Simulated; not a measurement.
# LaCoO3: how the settings move a single-point run

Aim: see which settings change the result for LaCoO3, by how much, and at what cost.

Program: an electronic-structure code. Level of theory: reference: DFT, PBEsol, plane waves, PAW. These are calculated values, not measurements.

4 further runs of the same task are left out: 4 that didn't finish.

**1. The structure to begin with**

Symmetry: Pm-3m, No. 221, cubic system. Conventional cell: a = 3.790 Å, b = 3.790 Å, c = 3.790 Å, α = 90.00°, β = 90.00°, γ = 90.00°. Around La (site symmetry m-3m) lie 12 O at 2.68 Å. Around Co (site symmetry m-3m) lie 6 O at 1.89 Å. O (site symmetry 4/mmm) has 2 Co at 1.89 Å and 4 La at 2.68 Å as nearest neighbours.

Coordinates:

```cif
data_structure
_symmetry_space_group_name_H-M 'Pm-3m'
_symmetry_Int_Tables_number 221
_cell_length_a 3.7896
_cell_length_b 3.7896
_cell_length_c 3.7896
_cell_angle_alpha 90.000
_cell_angle_beta 90.000
_cell_angle_gamma 90.000
_cell_volume 54.42
loop_
_atom_site_label
_atom_site_type_symbol
_atom_site_symmetry_multiplicity
_atom_site_Wyckoff_symbol
_atom_site_fract_x
_atom_site_fract_y
_atom_site_fract_z
_atom_site_occupancy
La1 La 1 b 0.50000 0.50000 0.50000 1
Co1 Co 1 a 0.00000 0.00000 0.00000 1
O1 O 3 d 0.50000 0.00000 0.00000 1
```

**2. Baseline**

Contents of input.yaml:

```yaml
crystal:
  lattice:
    - [3.7896059001, 0.0, 0.0]
    - [0.0, 3.7896059001, 0.0]
    - [0.0, 0.0, 3.7896059001]
  atoms:
    - { symbol: La, position: [0.5, 0.5, 0.5] }
    - { symbol: Co, position: [0.0, 0.0, 0.0] }
    - { symbol: O, position: [0.5, 0.0, 0.0] }
    - { symbol: O, position: [0.0, 0.5, 0.0] }
    - { symbol: O, position: [0.0, 0.0, 0.5] }
kpoints:
  mp_grid: { grid: [4, 4, 4] }
hamiltonian:
  xc: pbesol
scf:
  occupations: { method: fermi_dirac, width: 0.02 }
  n_extra_bands: 5
output:
  forces: true
  stress: true
  eigenvalues: true
  write_density: true
  write_potential: true
  elf: true
  volumetric_format: npy
```

Run with:

```bash
$ dft run input.yaml --threads 4 --pin off --max-ram 4608MiB --backend cpu --events-out ev --progress --plain --runs-dir out
```

Standard output (excerpt; [...] marks lines left out):

```text
Warning: RAYON_NUM_THREADS=4 ignored (pool sized by the plan → 4); use --threads N
scf.n_extra_bands = 5 over 23 filled bands (N_el = 46.0): the run solves 28 bands
[...]
Pseudopotentials: kind: paw
Pseudopotential: La, paw, valence charge 11, recommended cutoff 420 eV (normal), La.paw
Pseudopotential: Co, paw, valence charge 17, recommended cutoff 420 eV (normal), Co.paw
Pseudopotential: O, paw, valence charge 6, recommended cutoff 420 eV (normal), O.paw
Functional definition: PBEsol
[...]
Crystal: 5 atoms, lattice volume = 54.423 Å³
Basis set: ecut = 420 eV, 1045 PW (Γ), exchange–correlation on 54×54×54 points (8 copies of the dense FFT grid, shifted against one another)
Bands: 28, of which v1, the nominal top of the filled ones, is band 23 counted from 1 (22 counted from 0)
Symmetry: 48 space group operations
Space group: Pm-3m (ITA 221), of the structure as read, at distance tolerance 3.8e-5 Å
k-points: 10 of 64
[...]
SCF iter   1: F=—  HF=-12940.572389 eV  |F-HF|=—  |Δ(HF+E_count)|=         —  Δρ=2.07e-2  dr2=1.97e-1  ethr=1.77e-3  ⟨swp⟩=4.2  Hψ=1074  notcnv=0
[...]
SCF iter   7: F=-12940.524267 eV  HF=-12940.524267 eV  |F-HF|=3.96e-8  |Δ(HF+E_count)|=   6.46e-8  Δρ=8.82e-6  dr2=6.55e-8  ethr=2.17e-10  ⟨swp⟩=9.3  Hψ=2004  notcnv=0
[...]
SCF converged after 7 iterations
Free energy (F): -12940.524267 eV
[...]
E sigma→0 (E₀):  -12940.518268 eV
Entropy (-TS):   -0.011997 eV (-2.399 meV/atom)
Fermi energy:    14.141921 eV
[...]
--- Forces (eV/Å), atoms counted from 1 ---
  atom   1  La     0.00000000    -0.00000000     0.00000000
  atom   2  Co     0.00000000    -0.00000000     0.00000000
  atom   3  O      0.00000000    -0.00000000     0.00000000
  atom   4  O      0.00000000    -0.00000000     0.00000000
  atom   5  O      0.00000000    -0.00000000     0.00000000
[...]
--- Stress (GPa, compression-positive) ---
       -4.517170       0.000000       0.000000
        0.000000      -4.517170       0.000000
        0.000000       0.000000      -4.517170
  P = ⅓ Tr σ = -4.5172 GPa (-45.172 kbar)
--- Band table (eV; the first three rows and the last of 10) ---
[...]
```

Wall time 1.4 s (4 threads of Arm Neoverse N1, shared host); peak memory 0.36 GiB.

**3. Variant: dispersion d3bj**

Changes to input.yaml since step 2:

```diff
@@ -15,2 +15,3 @@
   xc: pbesol
+  dispersion: d3bj
 scf:
@@ -22,5 +23 @@
   eigenvalues: true
-  write_density: true
-  write_potential: true
-  elf: true
-  volumetric_format: npy
```

Run with:

```bash
$ dft run input.yaml --threads 4 --pin off --max-ram 4608MiB --backend cpu --events-out ev --progress --plain --runs-dir out
```

Standard output (excerpt; [...] marks lines left out):

```text
Warning: RAYON_NUM_THREADS=4 ignored (pool sized by the plan → 4); use --threads N
scf.n_extra_bands = 5 over 23 filled bands (N_el = 46.0): the run solves 28 bands
[...]
Pseudopotentials: kind: paw
Pseudopotential: La, paw, valence charge 11, recommended cutoff 420 eV (normal), La.paw
Pseudopotential: Co, paw, valence charge 17, recommended cutoff 420 eV (normal), Co.paw
Pseudopotential: O, paw, valence charge 6, recommended cutoff 420 eV (normal), O.paw
Functional definition: PBEsol
[...]
Crystal: 5 atoms, lattice volume = 54.423 Å³
Basis set: ecut = 420 eV, 1045 PW (Γ), exchange–correlation on 54×54×54 points (8 copies of the dense FFT grid, shifted against one another)
Bands: 28, of which v1, the nominal top of the filled ones, is band 23 counted from 1 (22 counted from 0)
Symmetry: 48 space group operations
Space group: Pm-3m (ITA 221), of the structure as read, at distance tolerance 3.8e-5 Å
[...]
SCF iter   7: F=-12941.798045 eV  HF=-12941.798045 eV  |F-HF|=3.97e-8  |Δ(HF+E_count)|=   6.46e-8  Δρ=8.82e-6  dr2=6.55e-8  ethr=2.17e-10  ⟨swp⟩=5.9  Hψ=1190  notcnv=0
[...]
SCF converged after 7 iterations
Free energy (F): -12941.798045 eV
[...]
E sigma→0 (E₀):  -12941.792047 eV
Entropy (-TS):   -0.011997 eV (-2.399 meV/atom)
Fermi energy:    14.141921 eV
[...]
--- Forces (eV/Å), atoms counted from 1 ---
  atom   1  La     0.00000000     0.00000000     0.00000000
  atom   2  Co     0.00000000    -0.00000000     0.00000000
  atom   3  O     -0.00000000    -0.00000000     0.00000000
  atom   4  O      0.00000000    -0.00000000    -0.00000000
  atom   5  O      0.00000000    -0.00000000     0.00000000
[...]
--- Stress (GPa, compression-positive) ---
       -8.390824       0.000000       0.000000
        0.000000      -8.390824       0.000000
        0.000000       0.000000      -8.390824
  P = ⅓ Tr σ = -8.3908 GPa (-83.908 kbar)
--- Band table (eV; the first three rows and the last of 10) ---
[...]
```

It took 1.1 s on 4 threads of Arm Neoverse N1, shared host; peak memory 0.35 GiB.

The energy moves by -254.8 meV/atom, nearly all of it the dispersion term itself (-254.8 meV/atom); that offset belongs to the model and is no gain or loss of stability; the pressure goes from -4.5 to -8.4 GPa.

**4. Changing settings: occupations.width 0.001**

Changes to input.yaml since step 2:

```diff
@@ -16,3 +16,3 @@
 scf:
-  occupations: { method: fermi_dirac, width: 0.02 }
+  occupations: { method: fermi_dirac, width: 0.001 }
   n_extra_bands: 5
@@ -22,5 +22 @@
   eigenvalues: true
-  write_density: true
-  write_potential: true
-  elf: true
-  volumetric_format: npy
```

Run with:

```bash
$ dft run input.yaml --threads 4 --pin off --max-ram 4608MiB --backend cpu --events-out ev --progress --plain --runs-dir out
```

Standard output (excerpt; [...] marks lines left out):

```text
Warning: RAYON_NUM_THREADS=4 ignored (pool sized by the plan → 4); use --threads N
scf.n_extra_bands = 5 over 23 filled bands (N_el = 46.0): the run solves 28 bands
[...]
Pseudopotentials: kind: paw
Pseudopotential: La, paw, valence charge 11, recommended cutoff 420 eV (normal), La.paw
Pseudopotential: Co, paw, valence charge 17, recommended cutoff 420 eV (normal), Co.paw
Pseudopotential: O, paw, valence charge 6, recommended cutoff 420 eV (normal), O.paw
Functional definition: PBEsol
[...]
Crystal: 5 atoms, lattice volume = 54.423 Å³
Basis set: ecut = 420 eV, 1045 PW (Γ), exchange–correlation on 54×54×54 points (8 copies of the dense FFT grid, shifted against one another)
Bands: 28, of which v1, the nominal top of the filled ones, is band 23 counted from 1 (22 counted from 0)
Symmetry: 48 space group operations
Space group: Pm-3m (ITA 221), of the structure as read, at distance tolerance 3.8e-5 Å
[...]
SCF iter   7: F=-12940.515170 eV  HF=-12940.515170 eV  |F-HF|=1.45e-9  |Δ(HF+E_count)|=   4.02e-8  Δρ=3.31e-6  dr2=6.09e-9  ethr=2.17e-10  ⟨swp⟩=8.6  Hψ=1107  notcnv=0
[...]
SCF converged after 7 iterations
Free energy (F): -12940.515170 eV
[...]
E sigma→0 (E₀):  -12940.515051 eV
Entropy (-TS):   -0.000239 eV (-0.048 meV/atom)
Fermi energy:    14.142167 eV
[...]
--- Forces (eV/Å), atoms counted from 1 ---
  atom   1  La     0.00000000    -0.00000000     0.00000000
  atom   2  Co    -0.00000000     0.00000000    -0.00000000
  atom   3  O      0.00000000    -0.00000000     0.00000000
  atom   4  O      0.00000000     0.00000000    -0.00000000
  atom   5  O      0.00000000     0.00000000     0.00000000
[...]
--- Stress (GPa, compression-positive) ---
       -4.764557       0.000000       0.000000
       -0.000000      -4.764557       0.000000
        0.000000       0.000000      -4.764557
  P = ⅓ Tr σ = -4.7646 GPa (-47.646 kbar)
--- Band table (eV; the first three rows and the last of 10) ---
[...]
```

Run time: 1.1 s. Hardware: 4 threads of Arm Neoverse N1, shared host; peak memory 0.35 GiB.

Changing the smearing moves the energy by +0.6 meV/atom (σ→0 values).

**5. Variant: eigensolver.kind dense**

Changes to input.yaml since step 2:

```diff
@@ -18,2 +18,3 @@
   n_extra_bands: 5
+  eigensolver: { kind: dense }
 output:
@@ -22,5 +23 @@
   eigenvalues: true
-  write_density: true
-  write_potential: true
-  elf: true
-  volumetric_format: npy
```

Run with:

```bash
$ dft run input.yaml --threads 4 --pin off --max-ram 4608MiB --backend cpu --events-out ev --progress --plain --runs-dir out
```

Standard output (excerpt; [...] marks lines left out):

```text
Warning: RAYON_NUM_THREADS=4 ignored (pool sized by the plan → 4); use --threads N
scf.n_extra_bands = 5 over 23 filled bands (N_el = 46.0): the run solves 28 bands
[...]
Pseudopotentials: kind: paw
Pseudopotential: La, paw, valence charge 11, recommended cutoff 420 eV (normal), La.paw
Pseudopotential: Co, paw, valence charge 17, recommended cutoff 420 eV (normal), Co.paw
Pseudopotential: O, paw, valence charge 6, recommended cutoff 420 eV (normal), O.paw
Functional definition: PBEsol
[...]
Crystal: 5 atoms, lattice volume = 54.423 Å³
Basis set: ecut = 420 eV, 1045 PW (Γ), exchange–correlation on 54×54×54 points (8 copies of the dense FFT grid, shifted against one another)
Bands: 28, of which v1, the nominal top of the filled ones, is band 23 counted from 1 (22 counted from 0)
Symmetry: 48 space group operations
Space group: Pm-3m (ITA 221), of the structure as read, at distance tolerance 3.8e-5 Å
[...]
Eigensolver: Dense (10 Hₖ)
[...]
SCF iter   1: F=—  HF=-12940.571971 eV  |F-HF|=—  |Δ(HF+E_count)|=         —  Δρ=2.08e-2  dr2=1.98e-1  ethr=1.00e-1
[...]
SCF iter   7: F=-12940.524267 eV  HF=-12940.524267 eV  |F-HF|=3.72e-8  |Δ(HF+E_count)|=   7.09e-8  Δρ=8.52e-6  dr2=6.20e-8  ethr=2.27e-9
[...]
SCF converged after 7 iterations
Free energy (F): -12940.524267 eV
[...]
E sigma→0 (E₀):  -12940.518268 eV
Entropy (-TS):   -0.011997 eV (-2.399 meV/atom)
Fermi energy:    14.141921 eV
[...]
--- Forces (eV/Å), atoms counted from 1 ---
  atom   1  La     0.00000000    -0.00000000     0.00000000
  atom   2  Co    -0.00000000     0.00000000     0.00000000
  atom   3  O      0.00000000    -0.00000000     0.00000000
  atom   4  O      0.00000000     0.00000000    -0.00000000
  atom   5  O      0.00000000     0.00000000     0.00000000
[...]
--- Stress (GPa, compression-positive) ---
       -4.517150       0.000000       0.000000
        0.000000      -4.517150       0.000000
        0.000000       0.000000      -4.517150
  P = ⅓ Tr σ = -4.5171 GPa (-45.171 kbar)
--- Band table (eV; the first three rows and the last of 10) ---
[...]
```

Run time: 43 s. Hardware: 4 threads of Arm Neoverse N1, shared host; peak memory 0.78 GiB.

Energy and cycle count are those of the reference, so the change (solver) left the result and the number of cycles as they were.

**6. Changing settings: ecutwfc 300**

Changes to input.yaml since step 2:

```diff
@@ -22,5 +22,3 @@
   eigenvalues: true
-  write_density: true
-  write_potential: true
-  elf: true
-  volumetric_format: npy
+basis:
+  ecutwfc: 300
```

Run with:

```bash
$ dft run input.yaml --threads 4 --pin off --max-ram 4608MiB --backend cpu --events-out ev --progress --plain --runs-dir out
```

Standard output (excerpt; [...] marks lines left out):

```text
Warning: basis.ecutwfc = 300 eV is below the records' recommended 420 eV, and the density's cutoff is lower with it unless basis.ecutrho_ratio is high enough to keep the records' density cutoff: compare with a run at a higher cutoff
Warning: RAYON_NUM_THREADS=4 ignored (pool sized by the plan → 4); use --threads N
scf.n_extra_bands = 5 over 23 filled bands (N_el = 46.0): the run solves 28 bands
[...]
Pseudopotentials: kind: paw
Pseudopotential: La, paw, valence charge 11, recommended cutoff 420 eV (normal), La.paw
Pseudopotential: Co, paw, valence charge 17, recommended cutoff 420 eV (normal), Co.paw
Pseudopotential: O, paw, valence charge 6, recommended cutoff 420 eV (normal), O.paw
Functional definition: PBEsol
[...]
Crystal: 5 atoms, lattice volume = 54.423 Å³
Basis set: ecut = 300 eV, 619 PW (Γ), exchange–correlation on 48×48×48 points (8 copies of the dense FFT grid, shifted against one another)
Bands: 28, of which v1, the nominal top of the filled ones, is band 23 counted from 1 (22 counted from 0)
[...]
k-points: 10 of 64
[...]
SCF iter   1: F=—  HF=-12938.650974 eV  |F-HF|=—  |Δ(HF+E_count)|=         —  Δρ=3.67e-2  dr2=4.23e-1  ethr=1.77e-3  ⟨swp⟩=4.0  Hψ=982  notcnv=0
[...]
SCF iter   8: F=-12938.499222 eV  HF=-12938.499222 eV  |F-HF|=4.18e-9  |Δ(HF+E_count)|=   5.08e-8  Δρ=4.60e-6  dr2=8.66e-9  ethr=2.17e-10  ⟨swp⟩=5.9  Hψ=1032  notcnv=0
[...]
SCF converged after 8 iterations
Free energy (F): -12938.499222 eV
[...]
E sigma→0 (E₀):  -12938.492732 eV
Entropy (-TS):   -0.012980 eV (-2.596 meV/atom)
Fermi energy:    14.030477 eV
[...]
--- Forces (eV/Å), atoms counted from 1 ---
  atom   1  La     0.00000000    -0.00000000     0.00000000
  atom   2  Co    -0.00000000     0.00000000    -0.00000000
  atom   3  O      0.00000000    -0.00000000    -0.00000000
  atom   4  O      0.00000000     0.00000000    -0.00000000
  atom   5  O      0.00000000     0.00000000     0.00000000
[...]
--- Stress (GPa, compression-positive) ---
       -6.280278       0.000000       0.000000
       -0.000000      -6.280278       0.000000
        0.000000       0.000000      -6.280278
  P = ⅓ Tr σ = -6.2803 GPa (-62.803 kbar)
--- Band table (eV; the first three rows and the last of 10) ---
[...]
```

Run time: 0.88 s. Hardware: 4 threads of Arm Neoverse N1, shared host; peak memory 0.32 GiB.

Changing the cutoff moves the energy by +405.0 meV/atom, and the pressure goes from -4.5 to -6.3 GPa. The lower cutoff gives the higher energy: the smaller basis describes the state less well. The log warns that the cutoff is under what these potentials recommend, so the shift is basis error.

**7. Variant: mp_grid.grid [3, 3, 3]**

Changes to input.yaml since step 2:

```diff
@@ -12,3 +12,3 @@
 kpoints:
-  mp_grid: { grid: [4, 4, 4] }
+  mp_grid: { grid: [3, 3, 3] }
 hamiltonian:
@@ -22,5 +22 @@
   eigenvalues: true
-  write_density: true
-  write_potential: true
-  elf: true
-  volumetric_format: npy
```

Run with:

```bash
$ dft run input.yaml --threads 4 --pin off --max-ram 4608MiB --backend cpu --events-out ev --progress --plain --runs-dir out
```

Standard output (excerpt; [...] marks lines left out):

```text
Warning: RAYON_NUM_THREADS=4 ignored (pool sized by the plan → 4); use --threads N
scf.n_extra_bands = 5 over 23 filled bands (N_el = 46.0): the run solves 28 bands
[...]
Pseudopotentials: kind: paw
Pseudopotential: La, paw, valence charge 11, recommended cutoff 420 eV (normal), La.paw
Pseudopotential: Co, paw, valence charge 17, recommended cutoff 420 eV (normal), Co.paw
Pseudopotential: O, paw, valence charge 6, recommended cutoff 420 eV (normal), O.paw
Functional definition: PBEsol
[...]
Crystal: 5 atoms, lattice volume = 54.423 Å³
Basis set: ecut = 420 eV, 1045 PW (Γ), exchange–correlation on 54×54×54 points (8 copies of the dense FFT grid, shifted against one another)
Bands: 28, of which v1, the nominal top of the filled ones, is band 23 counted from 1 (22 counted from 0)
Symmetry: 48 space group operations
Space group: Pm-3m (ITA 221), of the structure as read, at distance tolerance 3.8e-5 Å
k-points: 4 of 27
[...]
SCF iter   1: F=—  HF=-12940.463114 eV  |F-HF|=—  |Δ(HF+E_count)|=         —  Δρ=1.87e-2  dr2=1.49e-1  ethr=1.77e-3  ⟨swp⟩=4.0  Hψ=436  notcnv=0
[...]
SCF iter   6: F=-12940.425285 eV  HF=-12940.425285 eV  |F-HF|=1.59e-8  |Δ(HF+E_count)|=   8.97e-7  Δρ=8.42e-6  dr2=3.26e-8  ethr=2.17e-10  ⟨swp⟩=8.0  Hψ=526  notcnv=0
[...]
SCF converged after 6 iterations
Free energy (F): -12940.425285 eV
[...]
E sigma→0 (E₀):  -12940.415855 eV
Entropy (-TS):   -0.018862 eV (-3.772 meV/atom)
Fermi energy:    14.019736 eV
[...]
--- Forces (eV/Å), atoms counted from 1 ---
  atom   1  La     0.00000000    -0.00000000     0.00000000
  atom   2  Co     0.00000000    -0.00000000    -0.00000000
  atom   3  O      0.00000000    -0.00000000     0.00000000
  atom   4  O      0.00000000     0.00000000     0.00000000
  atom   5  O      0.00000000     0.00000000     0.00000000
[...]
--- Stress (GPa, compression-positive) ---
       -3.916471       0.000000       0.000000
       -0.000000      -3.916471       0.000000
        0.000000       0.000000      -3.916471
  P = ⅓ Tr σ = -3.9165 GPa (-39.165 kbar)
--- Band table (eV) ---
[...]
```

It took 0.8 s on 4 threads of Arm Neoverse N1, shared host; peak memory 0.33 GiB.

Changing the k-point mesh moves the energy by +19.8 meV/atom, and the pressure goes from -4.5 to -3.9 GPa. Sampling errors of the energy have no fixed sign.

**8. Comparison**

| run | ending | energy change | pressure (GPa) | gap (eV) | force (eV/Å) | cycles | time |
| --- | --- | --- | --- | --- | --- | --- | --- |
| reference | converged | 0 | -4.5 | 0.00 | 0.00 | 7 | 1.4 s |
| 1: dispersion d3bj | converged | -254.8 meV/atom (offset of the dispersion model) | -8.4 | 0.00 | 0.00 | 7 | 1.1 s |
| 2: occupations.width 0.001 | converged | +0.6 meV/atom (σ→0) | -4.8 | 0.00 | 0.00 | 7 | 1.1 s |
| 3: eigensolver.kind dense | converged | 0.0 meV/atom | -4.5 | 0.00 | 0.00 | 7 | 43 s |
| 4: ecutwfc 300 | converged | +405.0 meV/atom | -6.3 | 0.00 | 0.00 | 8 | 0.88 s |
| 5: mp_grid.grid [3, 3, 3] | converged | +19.8 meV/atom | -3.9 | 0.00 | 0.00 | 6 | 0.8 s |

Times don't compare one to one where runs were asked for different outputs or read a saved state (see the inputs); cycles may leave out searches for a lower state.

Residual by cycle in the longest SCF loop of each run; runs are numbered as in the table. The quantity is the density residual dr2, in eV.

| cycle | reference | run 1 | run 2 | run 3 | run 4 | run 5 |
| --- | --- | --- | --- | --- | --- | --- |
| 1 | 0.197 | 0.197 | 0.2 | 0.198 | 0.423 | 0.149 |
| 2 | 0.0159 | 0.0159 | 0.00997 | 0.0157 | 0.0928 | 0.00633 |
| 3 | 0.00144 | 0.00144 | 0.00125 | 0.00148 | 0.0247 | 8.5e-4 |
| 4 | 9.9e-5 | 9.9e-5 | 5.4e-5 | 9.9e-5 | 9.4e-4 | 5.1e-5 |
| 5 | 5.6e-6 | 5.6e-6 | 4.6e-6 | 5.5e-6 | 2.9e-5 | 9.3e-7 |
| 6 | 1.0e-6 | 1.0e-6 | 1.8e-7 | 1.0e-6 | 3.6e-6 | 3.3e-8 |
| 7 | 6.5e-8 | 6.5e-8 | 6.1e-9 | 6.2e-8 | 2.5e-7 | - |
| 8 | - | - | - | - | 8.7e-9 | - |

**Reading.** Run 4 ran under the cutoff that the potentials recommend, as the log warns, so basis error is mixed into its values. Of the variants the dearest is «eigensolver.kind dense» (43 s), the cheapest «mp_grid.grid [3, 3, 3]» (0.8 s), on a shared host. The reference has no spin polarisation; with Co present, a magnetic state may lie lower.
